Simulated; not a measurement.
# ZrO2: from supercell energies to defect levels (O interstitial)

Theory: DFT PBEsol, scalar-relativistic, plane waves, PAW. Run with 420 eV cutoff, 2×2×2 k-mesh, shifted by half a step, Gaussian smearing of 0.01 eV, collinear spin in charge -1 alone.

Host crystal, relaxed:

```cif
data_structure
_symmetry_space_group_name_H-M 'P 1'
_symmetry_Int_Tables_number 1
_cell_length_a 5.1282
_cell_length_b 5.2113
_cell_length_c 5.2954
_cell_angle_alpha 90.000
_cell_angle_beta 99.616
_cell_angle_gamma 90.000
_cell_volume 139.53
loop_
_atom_site_label
_atom_site_type_symbol
_atom_site_fract_x
_atom_site_fract_y
_atom_site_fract_z
_atom_site_occupancy
Zr1 Zr 0.72281 0.95676 0.79061 1
Zr2 Zr 0.72281 0.54324 0.29061 1
Zr3 Zr 0.27719 0.45676 0.70939 1
Zr4 Zr 0.27719 0.04324 0.20939 1
O1 O 0.07003 0.16343 0.84124 1
O2 O 0.07003 0.33657 0.34124 1
O3 O 0.55139 0.25773 0.02034 1
O4 O 0.44861 0.75773 0.47966 1
O5 O 0.55139 0.24227 0.52034 1
O6 O 0.44861 0.74227 0.97966 1
O7 O 0.92997 0.66343 0.65876 1
O8 O 0.92997 0.83657 0.15876 1
```

The O interstitial was set at (0.000, 0.000, 0.500) of the host cell, in a supercell of 24 sites (279 Å³), relaxed at fixed cell in each charge q, from a start with the atoms near it displaced at random. In charges 0, -2, -1 some atom moved by up to 1.0 Å, so the relaxed defect can differ in kind from the start: near the site, 2 O at 1.98 Å, 2 O at 2.00 Å, 2 Zr at 2.27 Å became 1 O at 1.46 Å (charge 0); 1 Zr at 2.08 Å, 1 Zr at 2.16 Å, 1 Zr at 2.17 Å, 1 O at 2.34 Å, 1 O at 2.40 Å, 1 O at 2.54 Å, 1 O at 2.59 Å, 1 O at 2.61 Å (charge -2); 2 Zr at 2.10 Å, 1 O at 2.27 Å, 1 O at 2.28 Å, 1 O at 2.43 Å, 1 O at 2.44 Å, 1 O at 2.70 Å, 1 O at 2.72 Å (charge -1). The host's Kohn–Sham gap is 3.59 eV and its static dielectric constant 20.5 (mean). For each charge: the supercell's free energy over the neutral one with q electrons exchanged at the valence band top, F(q) − F(0) + qE_v; the image-charge term; and the term that aligns the potential far from the defect with the host's.

```tsv
q	F(q) − F(0) + qE_v (eV)	image charge (eV)	alignment (eV)
0	0.000	0.000	0.000
-1	1.811	0.156	-0.403
-2	2.939	0.623	-1.059
```

Problem. Add the terms and find the levels between neighbouring charges, ε(q/q′) = [A(q′) − A(q)]/(q − q′), with and without the two corrections.

Solution. A(q): 0.000 eV for 0, 1.563 eV for -1, 2.502 eV for -2.
```csv
level,corrected (eV over E_v),uncorrected (eV)
(0/-1),1.56,1.81
(-1/-2),0.94,1.13
```

As a check, a point charge in a simple cubic cell of this volume has q²αe²/(2εL) = 0.152 q² eV (e² = 14.40 eV Å, α = 2.837, L = 6.53 Å); the shape of the real cell and the anisotropy of ε can change it somewhat. The term grows as q², so it pushes donor levels down and acceptor levels up. The program doubts the alignment for q = -1, -2, so levels beside it are uncertain by about that term.

Problem. Which of these charges is lowest with the Fermi level at the valence band top, at mid-gap and at the conduction band bottom?

Solution. The line A(q) + qE_F that lies lowest gives the charge: 0 at E_F = 0.00 eV, -2 at E_F = 1.79 eV, -2 at E_F = 3.59 eV. The level (0/-1) lies above (-1/-2), so charge -1 is never the lowest: a negative-U pattern, with a direct (0/-2) level at 1.25 eV. Charges beyond those computed could lie lower near the band edges.

Problem. The neutral defect forms at 1.69 eV with atoms taken from and returned to the elements. What are the formation energies at those three Fermi levels, and what share of sites would hold the defect at 1200 K with E_F at mid-gap, if the host still stood at that temperature?

Solution. E_f = E_f(0) + A(q) + qE_F = 1.69, 0.60, -2.99 eV. In the dilute limit the share is exp(−E_f/k_BT) = exp(−0.600/0.1034) = 3.0×10⁻³, leaving out degeneracy and vibrational entropy. A negative value marks a Fermi level that can't be reached at these chemical potentials: the defect would form first and pull it back. This is the O-rich limit; a poorer supply of O, or a competing compound of it, raises E_f. The small cell and the narrow Kohn–Sham gap leave errors of tenths of an eV or more, which change the share by orders of magnitude.

Cost: 6 of the runs behind this (inputs of 2 to 25 atoms) took 1.2 s to 1.7 min of wall time each (median 38 s), on 4 threads of Arm Neoverse V2 (where recorded). Of these: PBEsol single point (24 atoms), 2.7 s; PBEsol relaxation (3 runs, 25 atoms), 71 s to 1.7 min each. Launch command of the longest: `dft run input.yaml --threads 4 --pin off --max-ram 10240MiB --backend cpu --events-out ev --progress --plain --runs-dir out`. The times give a sense of scale, and aren't a controlled comparison. Some machines were shared, so the times are rough. The program was a development build.
